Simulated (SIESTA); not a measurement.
The system is Fe.

```
CELL_PARAMETERS angstrom
0.00000 1.94174 1.96511
1.49844 0.00000 1.96511
1.49844 1.94174 0.00000
ATOMIC_POSITIONS crystal
Fe 0.00000 0.00000 0.00000
```

- Program: SIESTA 5.4.2
- Task: single point
- Functional: PBE
- Potentials or basis: PseudoDojo 0.4 standard (PBE files)
- Basis: DZP (energy shift 0.002 Ry)
- Grid cutoff: 800 Ry
- Energy shift: 0.002 Ry
- k mesh: 13 × 13 × 13
- Occupations: fermi-dirac, width 0.05 eV
- Spin: collinear spin, ferromagnetic start
- Starting moments: [3.0] μB

On this cell: pressure 1.2 GPa; net moment 2.29 μB per cell; site moments Fe +2.29 μB; band gap on the k mesh none (metal or under the smearing width).

The same run follows on a disturbed copy (cell strained at random at fixed volume):

```
Fe
1.0
     0.02266    1.95064    1.98371
     1.54059    0.03774    1.96369
     1.53438    1.92558    0.04203
Fe
1
Cartesian
  -0.0114 0.0087 -0.0179
```

What changes?

The energy (extrapolated to zero smearing) moves by +16.4 meV/atom; pressure 1.7 GPa; net moment 2.30 μB per cell; site moments Fe +2.30 μB; band gap on the k mesh none (metal or under the smearing width).

Stress tensor (GPa, compression positive):
```
-5.34 -0.75 -1.35
-0.75  6.34 -2.90
-1.35 -2.90  4.02
```

Caveats: semicore shells carry a single zeta, which can move pressures by several GPa and volumes by a few percent; the basis of atomic orbitals isn't converged, which shifts pressures, moduli and gaps.

Cost: of two timed runs behind this (PBE single point), the shorter needed 66 s of wall time and the longer 80 s, on one thread of Arm Neoverse V2. Launch command: `siesta < Fe.fdf > Fe.out 2>&1`. The hosts were shared with other jobs.
